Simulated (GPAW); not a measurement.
# TaCo3 (Pm-3m) in GPAW: notebook, part 2 of 2

GPAW 26.7.0. The steps go on from the part before.

## 4. Relaxation of cell and atoms, PBEsol, collinear spin, ferromagnetic start, target pressure 5 GPa, at which the enthalpy is minimised

Input file run.py:

```python
from ase import Atoms
from ase.filters import FrechetCellFilter
from ase.io import write
from ase.optimize import BFGS
from ase.units import GPa
from gpaw import GPAW, PW, setup_paths

setup_paths.insert(0, '.')

atoms = Atoms(['Ta', 'Co', 'Co', 'Co'],
              cell=[[3.67, 0.0, 0.0],
                    [0.0, 3.67, 0.0],
                    [0.0, 0.0, 3.67]],
              scaled_positions=[[0.0, 0.0, 0.0],
                                [0.5, 0.5, 0.0],
                                [0.5, 0.0, 0.5],
                                [0.0, 0.5, 0.5]],
              pbc=True)
atoms.set_initial_magnetic_moments([0.0, 2.0, 2.0, 2.0])

calc = GPAW(mode=PW(600),
            xc='PBEsol',
            kpts={'size': (6, 6, 6), 'gamma': True},
            occupations={'name': 'fermi-dirac', 'width': 0.05},
            nbands=39,
            convergence={'density': 1e-05, 'forces': 0.0001},
            maxiter=150,
            txt='gpaw.txt')
atoms.calc = calc
opt = BFGS(FrechetCellFilter(atoms, scalar_pressure=5 * GPa), trajectory='relax.traj', logfile='-')
done = opt.run(fmax=0.02, steps=60)
calc.write('gs.gpw')
write('result.traj', atoms)
print('Converged:', done)
print('Cell:', atoms.cell.cellpar().round(4))
print('Volume:', round(atoms.get_volume(), 4))
print(atoms.get_scaled_positions().round(5))
```

Potentials or basis: PAW data sets generated in the run's folder for this functional, pw.

Launch:

```
$ gpaw-setup -f PBEsol Co Ta
$ OMP_NUM_THREADS=1 python run.py
```

gpaw.txt:

```text
__  _  _
 | _ |_)|_||  |
 |__||  | ||/\| - 26.7.0

Input parameters:
  mode=PW(ecut=600.0),
  convergence={'density': 1e-05, 'forces': 0.0001},
  kpts=MonkhorstPack(size=(6, 6, 6), gamma=True),
  maxiter=150,
  nbands=39,
  occupations=Occupations(name='fermi-dirac', width=0.05),
  xc=XC(name='PBEsol')

Diagonalizing LCAO Hamiltonian
Converting LCAO to pw mode
   .--------.
  /|        |
 * |        |
 |Co        |
 | |        |
 | .-Co-----.
 |/    Co  /
 Ta-------*

Atoms  # Å, Bohr magnetons
|   | symbol |        x |        y |        z |    initial magnetic moments |
|---|--------|----------|----------|----------|-----------------------------|
| 0 |     Ta | 0.000000 | 0.000000 | 0.000000 | ( 0.0000,  0.0000,  0.0000) |
| 1 |     Co | 1.835000 | 1.835000 | 0.000000 | ( 0.0000,  0.0000,  2.0000) |
| 2 |     Co | 1.835000 | 0.000000 | 1.835000 | ( 0.0000,  0.0000,  2.0000) |
| 3 |     Co | 0.000000 | 1.835000 | 1.835000 | ( 0.0000,  0.0000,  2.0000) |

Unit cell  # Å
| periodic |        x |        y |        z |  lengths |    angles |
|----------|----------|----------|----------|----------|-----------|
|      yes | 3.670000 | 0.000000 | 0.000000 | 3.670000 | 90.000000 |
|      yes | 0.000000 | 3.670000 | 0.000000 | 3.670000 | 90.000000 |
|      yes | 0.000000 | 0.000000 | 3.670000 | 3.670000 | 90.000000 |

Number of symmetries: 48
[... 861 lines left out ...]
|  0.000000 | -0.044866 |  0.000000 |
|  0.000000 |  0.000000 | -0.044866 |

Forces  # eV/Ang
|        x |        y |        z |
|----------|----------|----------|
| -0.00000 | -0.00000 | -0.00000 |  # Ta   0
| -0.00000 | -0.00000 |  0.00000 |  # Co   1
| -0.00000 |  0.00000 | -0.00000 |  # Co   2
|  0.00000 | -0.00000 | -0.00000 |  # Co   3

Interpolating wave functions to new cell

        Co
            Co
             Co
       Ta

Atoms  # Å, Bohr magnetons
|   | symbol |         x |         y |         z |    initial magnetic moments |
|---|--------|-----------|-----------|-----------|-----------------------------|
| 0 |     Ta | -0.000000 |  0.000000 |  0.000000 | ( 0.0000,  0.0000,  0.0000) |
| 1 |     Co |  1.785905 |  1.785905 | -0.000000 | ( 0.0000,  0.0000, -0.0000) |
| 2 |     Co |  1.785905 | -0.000000 |  1.785905 | ( 0.0000,  0.0000, -0.0000) |
| 3 |     Co | -0.000000 |  1.785905 |  1.785905 | ( 0.0000,  0.0000, -0.0000) |

Unit cell  # Å
| periodic |         x |         y |         z |  lengths |    angles |
|----------|-----------|-----------|-----------|----------|-----------|
|      yes |  3.571811 | -0.000000 | -0.000000 | 3.571811 | 90.000000 |
|      yes | -0.000000 |  3.571811 |  0.000000 | 3.571811 | 90.000000 |
|      yes | -0.000000 | -0.000000 |  3.571811 | 3.571811 | 90.000000 |

Number of symmetries: 48
Symmetry operations  # r_c * U_cc + t_c -> r_c
|    | kind |            matrix            |
|----|------|------------------------------|
|  0 |  E   |  1, 0, 0,  0, 1, 0,  0, 0, 1 |
|  1 |  σ   |  1, 0, 0,  0, 1, 0,  0, 0,-1 |
|  2 |  σ   |  1, 0, 0,  0, 0, 1,  0, 1, 0 |
|  3 |  C4  |  1, 0, 0,  0, 0, 1,  0,-1, 0 |
|  4 |  C4  |  1, 0, 0,  0, 0,-1,  0, 1, 0 |
|  5 |  σ   |  1, 0, 0,  0, 0,-1,  0,-1, 0 |
|  6 |  σ   |  1, 0, 0,  0,-1, 0,  0, 0, 1 |
|  7 |  C2  |  1, 0, 0,  0,-1, 0,  0, 0,-1 |
|  8 |  σ   |  0, 1, 0,  1, 0, 0,  0, 0, 1 |
[... 241 lines left out ...]
No gap
No difference between direct/indirect transitions

Stress tensor  # eV/Ang^3
|         x |         y |         z |
|-----------|-----------|-----------|
| -0.030153 | -0.000000 |  0.000000 |
| -0.000000 | -0.030153 |  0.000000 |
|  0.000000 |  0.000000 | -0.030153 |

Forces  # eV/Ang
|        x |        y |        z |
|----------|----------|----------|
| -0.00000 |  0.00000 |  0.00000 |  # Ta   0
|  0.00000 |  0.00000 | -0.00000 |  # Co   1
|  0.00000 | -0.00000 |  0.00000 |  # Co   2
| -0.00000 |  0.00000 |  0.00000 |  # Co   3

# Writing to gs.gpw (mode='')
```

stdout:

```text
Step          Energy          fmax
BFGS:    0      -36.938673        1.578557
BFGS:    1      -37.029818        1.279034
BFGS:    2      -37.175339        0.154398
BFGS:    3      -37.180153        0.012017
Converged: True
Cell: [ 3.5718  3.5718  3.5718 90.     90.     90.    ]
Volume: 45.5686
[[0.  0.  0. ]
 [0.5 0.5 0. ]
 [0.5 0.  0.5]
 [0.  0.5 0.5]]
```

It took 8.2 min on 1 thread of Arm Neoverse V2, shared host; peak memory 0.3 GiB.

Results:

```yaml
Free_energy: -38.6022 eV
Relaxed_volume: 11.39 Å³/atom
Relaxed_cell: a = 3.572 Å, b = 3.572 Å, c = 3.572 Å, α = 90.00°, β = 90.00°, γ = 90.00°
Space_group_after_relaxing_to_0.05_Å: Pm-3m (No. 221)
Energy_change_on_relaxing_the_enthalpy_is_what_falls: -30.8 meV/atom
Ionic_steps: 4
Pressure_after_relaxing: 4.8 GPa
Band_gap_on_the_k_mesh: none (metal or under the smearing width)
Net_moment: 0.00 μB per cell
```

The path:
| step | energy change (eV) | largest force (eV/Å) | pressure (GPa) | volume (Å³) |
| --- | --- | --- | --- | --- |
| 1 | 0.0000 | 0.0000 | -15.47 | 49.43 |
| 2 | -0.0658 | 0.0000 | -11.87 | 48.60 |
| 3 | -0.1075 | 0.0000 | 7.19 | 45.22 |
| 4 | -0.1231 | 0.0000 | 4.83 | 45.57 |

Final structure:
```
Ta Co
1.0
     3.57181    0.00000    0.00000
     0.00000    3.57181    0.00000
     0.00000    0.00000    3.57181
Ta Co
1 3
Direct
  0.00000 0.00000 0.00000
  0.50000 0.50000 0.00000
  0.50000 0.00000 0.50000
  0.00000 0.50000 0.50000
```

Levels at points of the mesh, in eV from the Fermi level:
Spin up:
```csv
k point,band 16,band 17,band 18,band 19,band 20,band 21,band 22,band 23,band 24,band 25
"(0.00, 0.00, 0.00)",-0.23,0.24,0.56,0.56,0.56,2.78,2.78,3.12,3.12,3.12
"(0.50, 0.00, 0.00)",-0.88,-0.81,-0.81,-0.79,-0.05,0.56,0.87,0.87,1.87,2.80
"(0.50, 0.50, 0.00)",-2.05,-1.17,-0.95,-0.95,-0.71,-0.51,1.67,1.67,2.05,2.05
"(0.50, 0.50, 0.50)",-1.49,-0.45,0.31,0.31,0.31,0.75,0.75,0.75,2.24,2.24
```
Spin down:
| k point | band 17 | band 18 | band 19 | band 20 | band 21 | band 22 | band 23 | band 24 |
| --- | --- | --- | --- | --- | --- | --- | --- | --- |
| (0.00, 0.00, 0.00) | 0.24 | 0.56 | 0.56 | 0.56 | 2.78 | 2.78 | 3.12 | 3.12 |
| (0.50, 0.00, 0.00) | -0.81 | -0.81 | -0.79 | -0.05 | 0.56 | 0.87 | 0.87 | 1.87 |
| (0.50, 0.50, 0.00) | -1.17 | -0.95 | -0.95 | -0.71 | -0.51 | 1.67 | 1.67 | 2.05 |
| (0.50, 0.50, 0.50) | -0.45 | 0.31 | 0.31 | 0.31 | 0.75 | 0.75 | 0.75 | 2.24 |

Caveat: each step starts from the last one's moments, so a moment once lost doesn't come back; the starting moments collapsed, and a magnetic state may lie lower; the real-space grid changes only in steps as the cell moves.

## 5. Relaxation of cell and atoms, PBEsol, collinear spin, ferromagnetic start, target pressure 10 GPa, at which the enthalpy is minimised

Edit run.py of step 4 so:

```diff
@@ -29,3 +29,3 @@
 atoms.calc = calc
-opt = BFGS(FrechetCellFilter(atoms, scalar_pressure=5 * GPa), trajectory='relax.traj', logfile='-')
+opt = BFGS(FrechetCellFilter(atoms, scalar_pressure=10 * GPa), trajectory='relax.traj', logfile='-')
 done = opt.run(fmax=0.02, steps=60)
```

Potentials or basis: PAW data sets generated in the run's folder for this functional, pw.

Launch:

```
$ gpaw-setup -f PBEsol Co Ta
$ OMP_NUM_THREADS=1 python run.py
```

gpaw.txt:

```text
__  _  _
 | _ |_)|_||  |
 |__||  | ||/\| - 26.7.0

Input parameters:
  mode=PW(ecut=600.0),
  convergence={'density': 1e-05, 'forces': 0.0001},
  kpts=MonkhorstPack(size=(6, 6, 6), gamma=True),
  maxiter=150,
  nbands=39,
  occupations=Occupations(name='fermi-dirac', width=0.05),
  xc=XC(name='PBEsol')

Diagonalizing LCAO Hamiltonian
Converting LCAO to pw mode
   .--------.
  /|        |
 * |        |
 |Co        |
 | |        |
 | .-Co-----.
 |/    Co  /
 Ta-------*

Atoms  # Å, Bohr magnetons
|   | symbol |        x |        y |        z |    initial magnetic moments |
|---|--------|----------|----------|----------|-----------------------------|
| 0 |     Ta | 0.000000 | 0.000000 | 0.000000 | ( 0.0000,  0.0000,  0.0000) |
| 1 |     Co | 1.835000 | 1.835000 | 0.000000 | ( 0.0000,  0.0000,  2.0000) |
| 2 |     Co | 1.835000 | 0.000000 | 1.835000 | ( 0.0000,  0.0000,  2.0000) |
| 3 |     Co | 0.000000 | 1.835000 | 1.835000 | ( 0.0000,  0.0000,  2.0000) |

Unit cell  # Å
| periodic |        x |        y |        z |  lengths |    angles |
|----------|----------|----------|----------|----------|-----------|
|      yes | 3.670000 | 0.000000 | 0.000000 | 3.670000 | 90.000000 |
|      yes | 0.000000 | 3.670000 | 0.000000 | 3.670000 | 90.000000 |
|      yes | 0.000000 | 0.000000 | 3.670000 | 3.670000 | 90.000000 |

Number of symmetries: 48
Symmetry operations  # r_c * U_cc + t_c -> r_c
|    | kind |            matrix            |
|----|------|------------------------------|
|  0 |  E   |  1, 0, 0,  0, 1, 0,  0, 0, 1 |
|  1 |  σ   |  1, 0, 0,  0, 1, 0,  0, 0,-1 |
|  2 |  σ   |  1, 0, 0,  0, 0, 1,  0, 1, 0 |
|  3 |  C4  |  1, 0, 0,  0, 0, 1,  0,-1, 0 |
|  4 |  C4  |  1, 0, 0,  0, 0,-1,  0, 1, 0 |
|  5 |  σ   |  1, 0, 0,  0, 0,-1,  0,-1, 0 |
|  6 |  σ   |  1, 0, 0,  0,-1, 0,  0, 0, 1 |
|  7 |  C2  |  1, 0, 0,  0,-1, 0,  0, 0,-1 |
|  8 |  σ   |  0, 1, 0,  1, 0, 0,  0, 0, 1 |
[... 174 lines left out ...]
SCF iterations
|iter     | |      energy | eigst |  dens |force |  magmom |
|---------|-|-------------|-------|-------|------|---------|
|iter:   1| |  -38.446213 | +0.38 |       |      |  +6.0092|
|iter:   2| |  -38.267839 | -1.83 | -0.79 |      |  +5.8054|
|iter:   3| |  -38.416105 | -1.61 | -0.85 |      |  +4.2519|
[... 402 lines left out ...]
|----------|-----------|-----------|----------|----------|-----------|
|      yes |  3.540358 | -0.000000 | 0.000000 | 3.540358 | 90.000000 |
|      yes | -0.000000 |  3.540358 | 0.000000 | 3.540358 | 90.000000 |
|      yes | -0.000000 |  0.000000 | 3.540358 | 3.540358 | 90.000000 |

Number of symmetries: 48
Symmetry operations  # r_c * U_cc + t_c -> r_c
|    | kind |            matrix            |
|----|------|------------------------------|
|  0 |  E   |  1, 0, 0,  0, 1, 0,  0, 0, 1 |
|  1 |  σ   |  1, 0, 0,  0, 1, 0,  0, 0,-1 |
|  2 |  σ   |  1, 0, 0,  0, 0, 1,  0, 1, 0 |
|  3 |  C4  |  1, 0, 0,  0, 0, 1,  0,-1, 0 |
|  4 |  C4  |  1, 0, 0,  0, 0,-1,  0, 1, 0 |
|  5 |  σ   |  1, 0, 0,  0, 0,-1,  0,-1, 0 |
|  6 |  σ   |  1, 0, 0,  0,-1, 0,  0, 0, 1 |
|  7 |  C2  |  1, 0, 0,  0,-1, 0,  0, 0,-1 |
|  8 |  σ   |  0, 1, 0,  1, 0, 0,  0, 0, 1 |
[... 242 lines left out ...]
No gap
No difference between direct/indirect transitions

Stress tensor  # eV/Ang^3
|         x |         y |         z |
|-----------|-----------|-----------|
| -0.082407 |  0.000000 |  0.000000 |
|  0.000000 | -0.082407 |  0.000000 |
|  0.000000 |  0.000000 | -0.082407 |

Forces  # eV/Ang
|        x |        y |        z |
|----------|----------|----------|
|  0.00000 | -0.00000 | -0.00000 |  # Ta   0
| -0.00000 |  0.00000 |  0.00000 |  # Co   1
| -0.00000 |  0.00000 |  0.00000 |  # Co   2
|  0.00000 |  0.00000 |  0.00000 |  # Co   3

Interpolating wave functions to new cell

        Co
            Co
             Co
       Ta

Atoms  # Å, Bohr magnetons
|   | symbol |         x |         y |         z |    initial magnetic moments |
|---|--------|-----------|-----------|-----------|-----------------------------|
| 0 |     Ta |  0.000000 | -0.000000 | -0.000000 | ( 0.0000,  0.0000,  0.0000) |
| 1 |     Co |  1.776494 |  1.776494 |  0.000000 | ( 0.0000,  0.0000, -0.0000) |
| 2 |     Co |  1.776494 |  0.000000 |  1.776494 | ( 0.0000,  0.0000, -0.0000) |
| 3 |     Co | -0.000000 |  1.776494 |  1.776494 | ( 0.0000,  0.0000, -0.0000) |

Unit cell  # Å
| periodic |         x |         y |        z |  lengths |    angles |
|----------|-----------|-----------|----------|----------|-----------|
|      yes |  3.552989 |  0.000000 | 0.000000 | 3.552989 | 90.000000 |
|      yes | -0.000000 |  3.552989 | 0.000000 | 3.552989 | 90.000000 |
|      yes | -0.000000 | -0.000000 | 3.552989 | 3.552989 | 90.000000 |

Number of symmetries: 48
Symmetry operations  # r_c * U_cc + t_c -> r_c
|    | kind |            matrix            |
|----|------|------------------------------|
|  0 |  E   |  1, 0, 0,  0, 1, 0,  0, 0, 1 |
|  1 |  σ   |  1, 0, 0,  0, 1, 0,  0, 0,-1 |
|  2 |  σ   |  1, 0, 0,  0, 0, 1,  0, 1, 0 |
|  3 |  C4  |  1, 0, 0,  0, 0, 1,  0,-1, 0 |
|  4 |  C4  |  1, 0, 0,  0, 0,-1,  0, 1, 0 |
|  5 |  σ   |  1, 0, 0,  0, 0,-1,  0,-1, 0 |
|  6 |  σ   |  1, 0, 0,  0,-1, 0,  0, 0, 1 |
|  7 |  C2  |  1, 0, 0,  0,-1, 0,  0, 0,-1 |
|  8 |  σ   |  0, 1, 0,  1, 0, 0,  0, 0, 1 |
[... 241 lines left out ...]
No gap
No difference between direct/indirect transitions

Stress tensor  # eV/Ang^3
|         x |         y |         z |
|-----------|-----------|-----------|
| -0.060693 |  0.000000 |  0.000000 |
|  0.000000 | -0.060693 |  0.000000 |
|  0.000000 |  0.000000 | -0.060693 |

Forces  # eV/Ang
|        x |       y |        z |
|----------|---------|----------|
|  0.00000 | 0.00000 |  0.00000 |  # Ta   0
|  0.00000 | 0.00000 | -0.00000 |  # Co   1
|  0.00000 | 0.00000 |  0.00000 |  # Co   2
| -0.00000 | 0.00000 |  0.00000 |  # Co   3

# Writing to gs.gpw (mode='')
```

stdout:

```text
Step          Energy          fmax
BFGS:    0      -35.396057        1.964211
BFGS:    1      -35.538627        1.581074
BFGS:    2      -35.756928        0.221782
BFGS:    3      -35.765177        0.019313
Converged: True
Cell: [ 3.553  3.553  3.553 90.    90.    90.   ]
Volume: 44.852
[[0.  0.  0. ]
 [0.5 0.5 0. ]
 [0.5 0.  0.5]
 [0.  0.5 0.5]]
```

It took 8 min on 1 thread of Arm Neoverse V2, shared host; peak memory 0.29 GiB.

What came out:

```yaml
Free_energy: -38.5646 eV
Relaxed_volume: 11.21 Å³/atom
Relaxed_cell: a = 3.553 Å, b = 3.553 Å, c = 3.553 Å, α = 90.00°, β = 90.00°, γ = 90.00°
Space_group_after_relaxing_to_0.05_Å: Pm-3m (No. 221)
Energy_change_on_relaxing_the_enthalpy_is_what_falls: -21.5 meV/atom
Ionic_steps: 4
Pressure_after_relaxing: 9.7 GPa
Band_gap_on_the_k_mesh: none (metal or under the smearing width)
Net_moment: 0.00 μB per cell
```

The path:
| step | energy change (eV) | largest force (eV/Å) | pressure (GPa) | volume (Å³) |
| --- | --- | --- | --- | --- |
| 1 | 0.0000 | 0.0000 | -15.47 | 49.43 |
| 2 | -0.0789 | 0.0000 | -10.93 | 48.40 |
| 3 | -0.0482 | 0.0000 | 13.20 | 44.38 |
| 4 | -0.0859 | 0.0000 | 9.72 | 44.85 |

Final structure:
```
Ta Co
1.0
     3.55299    0.00000    0.00000
     0.00000    3.55299    0.00000
     0.00000    0.00000    3.55299
Ta Co
1 3
Direct
  0.00000 0.00000 0.00000
  0.50000 0.50000 0.00000
  0.50000 0.00000 0.50000
  0.00000 0.50000 0.50000
```

Levels at points of the mesh, in eV from the Fermi level:
Spin up:
```tsv
k point	band 16	band 17	band 18	band 19	band 20	band 21	band 22	band 23	band 24	band 25
(0.00, 0.00, 0.00)	-0.23	0.24	0.58	0.58	0.58	2.83	2.83	3.17	3.17	3.17
(0.50, 0.00, 0.00)	-0.91	-0.83	-0.83	-0.82	-0.05	0.58	0.88	0.88	1.90	2.85
(0.50, 0.50, 0.00)	-2.10	-1.20	-0.98	-0.98	-0.73	-0.52	1.69	1.69	2.11	2.11
(0.50, 0.50, 0.50)	-1.53	-0.48	0.32	0.32	0.32	0.79	0.79	0.79	2.29	2.29
```
Spin down:
| k point | band 16 | band 17 | band 18 | band 19 | band 20 | band 21 | band 22 | band 23 | band 24 | band 25 |
| --- | --- | --- | --- | --- | --- | --- | --- | --- | --- | --- |
| (0.00, 0.00, 0.00) | -0.23 | 0.24 | 0.58 | 0.58 | 0.58 | 2.83 | 2.83 | 3.17 | 3.17 | 3.17 |
| (0.50, 0.00, 0.00) | -0.91 | -0.83 | -0.83 | -0.82 | -0.05 | 0.58 | 0.88 | 0.88 | 1.90 | 2.85 |
| (0.50, 0.50, 0.00) | -2.10 | -1.20 | -0.98 | -0.98 | -0.73 | -0.52 | 1.69 | 1.69 | 2.11 | 2.11 |
| (0.50, 0.50, 0.50) | -1.53 | -0.48 | 0.32 | 0.32 | 0.32 | 0.79 | 0.79 | 0.79 | 2.29 | 2.29 |

Caveat: each step starts from the last one's moments, so a moment once lost doesn't come back; the starting moments collapsed, and a magnetic state may lie lower; the real-space grid changes only in steps as the cell moves. The run has no spin-orbit coupling, so splittings on Ta are missing.

## 6. Relaxation of cell and atoms, PBEsol, collinear spin, ferromagnetic start, target pressure 20 GPa, at which the enthalpy is minimised

Edit run.py of step 5 so:

```diff
@@ -29,3 +29,3 @@
 atoms.calc = calc
-opt = BFGS(FrechetCellFilter(atoms, scalar_pressure=10 * GPa), trajectory='relax.traj', logfile='-')
+opt = BFGS(FrechetCellFilter(atoms, scalar_pressure=20 * GPa), trajectory='relax.traj', logfile='-')
 done = opt.run(fmax=0.02, steps=60)
```

Potentials or basis: PAW data sets generated in the run's folder for this functional, pw.

Launch:

```
$ gpaw-setup -f PBEsol Co Ta
$ OMP_NUM_THREADS=1 python run.py
```

It took 8.4 min on 1 thread of Arm Neoverse V2, shared host; peak memory 0.33 GiB.

Results (log left out):

```
Free energy                                            : -38.4319 eV
Relaxed volume                                         : 10.88 Å³/atom
Relaxed cell                                           : a = 3.517 Å, b = 3.517 Å, c = 3.517 Å, α = 90.00°, β = 90.00°, γ = 90.00°
Space group after relaxing (to 0.05 Å)                 : Pm-3m (No. 221)
Energy change on relaxing (the enthalpy is what falls) : +11.5 meV/atom
Ionic steps                                            : 5
Pressure after relaxing                                : 20.0 GPa
Band gap on the k mesh                                 : none (metal or under the smearing width)
Net moment                                             : 0.00 μB per cell
```

The path:
| step | energy change (eV) | largest force (eV/Å) | pressure (GPa) | volume (Å³) |
| --- | --- | --- | --- | --- |
| 1 | 0.0000 | 0.0000 | -15.47 | 49.43 |
| 2 | -0.1015 | 0.0000 | -9.02 | 48.00 |
| 3 | 0.1454 | 0.0000 | 25.79 | 42.85 |
| 4 | 0.0361 | 0.0000 | 19.37 | 43.60 |
| 5 | 0.0460 | 0.0000 | 19.98 | 43.52 |

Final structure:
```
CELL_PARAMETERS angstrom
3.51749 0.00000 0.00000
0.00000 3.51749 0.00000
0.00000 0.00000 3.51749
ATOMIC_POSITIONS crystal
Ta 0.00000 0.00000 0.00000
Co 0.50000 0.50000 0.00000
Co 0.50000 0.00000 0.50000
Co 0.00000 0.50000 0.50000
```

Levels at points of the mesh, in eV from the Fermi level:
Spin up:
```csv
k point,band 18,band 19,band 20,band 21,band 22,band 23
"(0.00, 0.00, 0.00)",0.61,0.61,0.61,2.94,2.94,3.27
"(0.50, 0.00, 0.00)",-0.87,-0.86,-0.06,0.61,0.90,0.90
"(0.50, 0.50, 0.00)",-1.02,-1.02,-0.77,-0.55,1.74,1.74
"(0.50, 0.50, 0.50)",0.34,0.34,0.34,0.87,0.87,0.87
```
Spin down:
```csv
k point,band 16,band 17,band 18,band 19,band 20,band 21,band 22,band 23,band 24,band 25
"(0.00, 0.00, 0.00)",-0.25,0.25,0.61,0.61,0.61,2.94,2.94,3.27,3.27,3.27
"(0.50, 0.00, 0.00)",-0.95,-0.87,-0.87,-0.86,-0.06,0.61,0.90,0.90,1.97,2.94
"(0.50, 0.50, 0.00)",-2.20,-1.26,-1.02,-1.02,-0.77,-0.55,1.74,1.74,2.22,2.22
"(0.50, 0.50, 0.50)",-1.61,-0.54,0.34,0.34,0.34,0.87,0.87,0.87,2.38,2.38
```

Caveat: each step starts from the last one's moments, so a moment once lost doesn't come back; the starting moments collapsed, and a magnetic state may lie lower; the real-space grid changes only in steps as the cell moves. The run has no spin-orbit coupling, so splittings on Ta are missing.
